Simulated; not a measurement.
# Cs3ZnH5: the band gap up the ladder of functionals

The task here is to estimate one member of a computed series from the others.

Program: an electronic-structure code. PAW datasets, plane waves. No spin polarisation and no zero-point or thermal motion.

## The cell

The cell was relaxed beforehand with r2SCAN.

The symmetry is I4/mcm (No. 140, tetragonal); conventional cell a = 8.244 Å, c = 12.221 Å, 23.07 Å³ an atom. Around Cs lie 8 H at 3.03–3.23 Å; around Cs lie 10 H at 3.06–3.45 Å; around Zn lie 4 H at 1.66 Å; around H lie 1 Zn at 1.66 Å; around H lie 6 Cs at 3.03–3.06 Å.

The structure in full:

```
CELL_PARAMETERS angstrom
-4.12195 4.12195 6.11059
4.12195 -4.12195 6.11059
4.12195 4.12195 -6.11059
ATOMIC_POSITIONS crystal
Cs 0.17808 0.67808 0.85616
Cs 0.82192 0.32192 0.14384
Cs 0.67808 0.82192 0.50000
Cs 0.32192 0.17808 0.50000
Cs 0.25000 0.25000 0.00000
Cs 0.75000 0.75000 0.00000
Zn 0.25000 0.75000 0.50000
Zn 0.75000 0.25000 0.50000
H 0.44459 0.94459 0.72992
H 0.21467 0.71467 0.27008
H 0.94459 0.21467 0.50000
H 0.71467 0.44459 0.50000
H 0.55541 0.05541 0.27008
H 0.78533 0.28533 0.72992
H 0.05541 0.78533 0.50000
H 0.28533 0.55541 0.50000
H 0.50000 0.50000 0.00000
H 0.00000 0.00000 0.00000
```

Set-up of the first run:

input.yaml

```yaml
crystal:
  lattice:
    - [-4.121950736, 4.121950736, 6.1105864576]
    - [4.121950736, -4.121950736, 6.1105864576]
    - [4.121950736, 4.121950736, -6.1105864576]
  atoms:
    - { symbol: Cs, position: [0.1780786048, 0.6780786048, 0.8561572095] }
    - { symbol: Cs, position: [0.8219213952, 0.3219213952, 0.1438427905] }
    - { symbol: Cs, position: [0.6780786048, 0.8219213952, 0.5] }
    - { symbol: Cs, position: [0.3219213952, 0.1780786048, 0.5] }
    - { symbol: Cs, position: [0.25, 0.25, 0.0] }
    - { symbol: Cs, position: [0.75, 0.75, 0.0] }
    - { symbol: Zn, position: [0.25, 0.75, 0.5] }
    - { symbol: Zn, position: [0.75, 0.25, 0.5] }
    - { symbol: H, position: [0.4445882113, 0.9445882113, 0.7299201102] }
    - { symbol: H, position: [0.2146681011, 0.7146681011, 0.2700798898] }
    - { symbol: H, position: [0.9445882113, 0.2146681011, 0.5] }
    - { symbol: H, position: [0.7146681011, 0.4445882113, 0.5] }
    - { symbol: H, position: [0.5554117887, 0.0554117887, 0.2700798898] }
    - { symbol: H, position: [0.7853318989, 0.2853318989, 0.7299201102] }
    - { symbol: H, position: [0.0554117887, 0.7853318989, 0.5] }
    - { symbol: H, position: [0.2853318989, 0.5554117887, 0.5] }
    - { symbol: H, position: [0.5, 0.5, 0.0] }
    - { symbol: H, position: [0.0, 0.0, 0.0] }
kpoints:
  mp_grid: { grid: [4, 4, 4] }
  band_path:
    path:
      - [[0.0, 0.0, 0.0], [-4.364621445161e-18, 4.364621445161e-18, 0.5], [0.25, 0.25, 0.25], [2.011255166398e-17, 0.5, -2.011255166398e-17], [0.0, 0.0, 0.0], [0.5, 0.5, -0.5], [0.3637574415709, 0.6362425584291, -0.3637574415709]]
      - [[-0.3637574415709, 0.3637574415709, 0.3637574415709], [0.0, 0.0, 0.0]]
      - [[-4.364621445161e-18, 4.364621445161e-18, 0.5], [-0.2275148831419, 0.2275148831419, 0.5]]
      - [[0.5, 0.5, -0.2275148831419], [0.5, 0.5, -0.5]]
    npoints: 10
hamiltonian:
  xc: pbe
scf:
  occupations: { method: fermi_dirac, width: 0.02 }
  n_extra_bands: 8
output:
  forces: true
  stress: true
  eigenvalues: true
```

Among the steps run: PBE bands along the symmetry lines; r2SCAN; Single point with HSE06; Single point with PBE+SOC; PBE0.

One table of the session follows, with a row left open; its other results are not shown here.

```
  level  gap (eV)
    PBE      2.74
 r2SCAN      3.13
  HSE06      3.71
PBE+SOC      2.74
   PBE0         ?
```

Q: Estimate the row for PBE0 from the others.

**Answer.** gap (eV): 4.42. In the column «gap (eV)» it is the highest.

In words: The gap runs from 2.74 eV (PBE+SOC) to 4.42 eV (PBE0). PBE reaches 74 % of the HSE06 value, and r2SCAN 84 %. PBE0 lies 0.71 eV above HSE06, which differs from it by screening the long-range exchange. The levels disagree on whether the gap is direct.

Caveats from the session: Warnings in the runs' records: stress scf threshold loose, stress exchange threshold loose.

Run times: 5 timed runs behind this (inputs of 18 atoms) needed 3.6 s to 2.6 min of wall time each (median 12 s), on one NVIDIA H100 GPU, with 4 threads of AMD EPYC 7R13 (Zen 3). Among them: PBE band structure, 3.6 s; r2SCAN single point, 4.5 s; PBE0 single point, 2.2 min; HSE06 single point, 2.6 min. Each time covers all that its run computed. The hosts were shared, and the program was a development build.
